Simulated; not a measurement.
VSe2:

```
Se V
1.0
     3.35500    0.00000    0.00000
    -1.67750    2.90552    0.00000
     0.00000    0.00000    6.13400
Se V
2 1
Direct
  0.66667 0.33333 0.75000
  0.33333 0.66667 0.25000
  0.00000 0.00000 0.00000
```

```yaml
Program: an electronic-structure code
Task: relaxation of cell and atoms
Functional: PBEsol
Potentials_or_basis: built-in PAW
Cutoff: "420 eV (not typed: the program's choice for these potentials)"
k_mesh: 9 × 9 × 5
Occupations: fermi-dirac, width 0.05 eV
Spin: collinear spin, ferromagnetic start
Starting_moments: "[0.0, 0.0, 2.0] μB"
```

At the start: volume 19.93 Å³/atom.

Task: How do energy, volume and symmetry change on relaxing?

Result: It ends after 5 steps and the volume is 19.06 Å³/atom (-4.4 %); space group P-3m1 (No. 164, to 0.05 Å); moment 0.20 μB per cell.

The path:
| step | energy change (eV) | largest force (eV/Å) | volume (Å³) |
| --- | --- | --- | --- |
| 1 | 0.0000 | 0.1341 | 59.79 |
| 2 | -0.0293 | 0.0277 | 57.64 |
| 3 | -0.0308 | 0.0009 | 57.15 |
| 4 | -0.0309 | 0.0008 | 57.19 |
| 5 | -0.0304 | 0.0006 | 57.19 |

Final structure:
```
Se V
1.0
     3.27513    0.00000    0.00000
    -1.63757    2.83635    0.00000
     0.00000    0.00000    6.15649
Se V
2 1
Direct
  0.66667 0.33333 0.74486
  0.33333 0.66667 0.25514
  0.00000 0.00000 0.00000
```

Caveat: the plane-wave basis is chosen anew once the cell has moved, so the energies of steps on either side of that aren't comparable; this functional lacks dispersion, which binds the layers, so the pressure and a relaxed spacing across them are unreliable; the PAW data sets come from PBE, with cores solved anew for the run's functional, which leaves a small shift of forces and pressure; the starting moments weren't kept.

Run time: the PBEsol cell relaxation behind this (3 atoms in its input) took 41 s of wall time on 2 threads of Arm Neoverse V2, with a peak memory of 0.45 GiB. The command was `dft run input.yaml --threads 2 --pin off --max-ram 5632MiB --backend cpu --events-out ev --progress --plain --runs-dir out`. The host was shared with other jobs. The program was a development build.
